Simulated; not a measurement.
TiO: the effect of Hubbard term

TiO:

```
Ti O
1.0
     4.98909    0.00000    0.00000
    -2.49454    4.32068    0.00000
     0.00000    0.00000    2.87331
Ti O
3 3
Direct
  0.00000 0.00000 0.00000
  0.33333 0.66667 0.50000
  0.66667 0.33333 0.50000
  0.00000 0.39444 0.00000
  0.39444 0.00000 0.00000
  0.60556 0.60556 0.00000
```

The cell comes from a database or a generator and needn't be the stable form of this composition.

Alike in all runs:

```yaml
Program: an electronic-structure code
Task: band structure
Functional: PBEsol
Potentials_or_basis: built-in PAW
Cutoff: "420 eV (not typed: the program's choice for these potentials)"
k_mesh: 6 × 6 × 9
Occupations: fermi-dirac, width 0.05 eV
Spin: no spin polarisation
Path: "[[\"G\", \"M\", \"K\", \"G\", \"A\", \"L\", \"H\", \"A\"], [\"L\", \"M\"], [\"K\", \"H\"]]"
Points_for_each_segment_of_the_path: 14
Hubbard_projectors: ortho-atomic (the default)
Double_counting: fll (the default)
```

```tsv
Hubbard term	pressure (GPa)	largest force (eV/Å)
none	-5.8	0.03
Ti d U = 1 eV	-4.4	0.04
Ti d U = 2 eV	-2.9	0.05
Ti d U = 3 eV	?	?
Ti d U = 4 eV	0.5	0.09
Ti d U = 5 eV	2.7	0.14
Ti d U = 6 eV	6.1	0.24
Ti d U = 8 eV	30.2	0.81
```

Problem. What does the run with Hubbard term Ti d U = 3 eV give?

Solution. Pressure -1.3 GPa; largest force 0.07 eV/Å.

Worked out: A parabola through the other rows of the pressure, of slope 2.28 GPa per eV there, gives -4.2 GPa, against the run's -1.3. A parabola through the other rows of the largest force, of slope 0.0394 eV/Å per eV there, gives 0.00 eV/Å, against the run's 0.07.

Caveats: the PAW data sets come from PBE, with cores solved anew for the run's functional, which leaves a small shift of forces and pressure; U without spin polarisation on a metal has little footing (some runs); the pressure on the cell as given is tens of GPa (some runs).

Wall times with 6 atoms in the input: PBEsol+U band structure (7 runs), 19 to 29 s each; PBEsol band structure, 23 s. They ran on 2 threads of Arm Neoverse V1. Launch command: `dft run input.yaml --threads 2 --pin off --max-ram 5632MiB --backend cpu --events-out ev --progress --plain --runs-dir out`. The times give a sense of scale, and aren't a controlled comparison. The hosts were shared, so the times are rough. The program was a development build.
